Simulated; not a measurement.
## Y: the effect of functional

Y:

```
CELL_PARAMETERS angstrom
3.64254 0.00000 0.00000
-1.82127 3.15454 0.00000
0.00000 0.00000 11.84413
ATOMIC_POSITIONS crystal
Y 0.66667 0.33333 0.75000
Y 0.00000 0.00000 0.50000
Y 0.33333 0.66667 0.25000
Y 0.00000 0.00000 0.00000
```

Alike in all runs:

- Program: an electronic-structure code
- Task: band structure
- Potentials or basis: all-electron LAPW, scalar-relativistic
- Basis error allowed: 0.002 eV/atom
- k mesh: 8 × 8 × 3
- Occupations: fermi-dirac, width 0.05 eV
- Spin: no spin polarisation

```csv
functional,cutoff,pressure (GPa)
PBEsol,117 eV (chosen from the basis error),-3.5
LDA,118 eV (chosen from the basis error),-5.2
r2SCAN,118 eV (chosen from the basis error),-0.9
PBE,118 eV (chosen from the basis error),?
```

What does the run with functional PBE give?

Pressure -1.7 GPa.

Timing: 4 timed runs behind this (inputs of 4 atoms) needed 12 to 15 s of wall time each, on 2 threads of AMD EPYC 7R13 (Zen 3). The hosts were shared with other jobs. The program was a development build.
